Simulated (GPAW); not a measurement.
The system is CdO.

```
CELL_PARAMETERS angstrom
3.64389 0.00000 0.00000
-1.82195 3.15571 0.00000
0.00000 0.00000 5.72849
ATOMIC_POSITIONS crystal
Cd 0.33333 0.66667 0.99866
Cd 0.66667 0.33333 0.49866
O 0.33333 0.66667 0.38624
O 0.66667 0.33333 0.88624
```

Measurements of this composition are mostly on another form, of space group No. 225.

Program: GPAW 26.7.0. Alike in all runs: task band structure; spin SOC, no magnetisation; cell as given; cutoff (eV) 800; smearing fermi-dirac 0.05 eV.

Order these runs on this cell by their pressure, lowest first.
A. level PBEsol; potentials or basis PAW data sets generated in the run's folder for this functional, pw; k mesh 5 × 5 × 3; spin axis theta (degrees) 54.7; spin axis phi (degrees) 45; mesh quality coarse
B. level PW91; potentials or basis PAW data sets generated in the run's folder for this functional, pw; k mesh 5 × 5 × 3; spin axis theta (degrees) 54.7; spin axis phi (degrees) 45; mesh quality coarse
C. level LDA; potentials or basis the program's PAW data sets (release 1.2.1) made for this functional, pw; k mesh 8 × 8 × 5; spin axis theta (degrees) 0; spin axis phi (degrees) 0; mesh quality not flagged

C (-6.7 GPa), A (-2.6 GPa), B (1.6 GPa).

Caveats: some runs use coarse meshes; spin-orbit coupling was added after a scalar SCF, so levels and gaps hold it while energy, forces, pressure and moments don't.

Wall-clock times with 4 atoms in the input: PBEsol band structure, 97 s on one thread of Arm Neoverse V2; PW91 band structure, 99 s on one thread of Arm Neoverse V2; LDA band structure, 4.4 min on one thread of Arm Neoverse N1. This isn't a like-for-like benchmark. The hosts were shared with other jobs, which can slow a run.
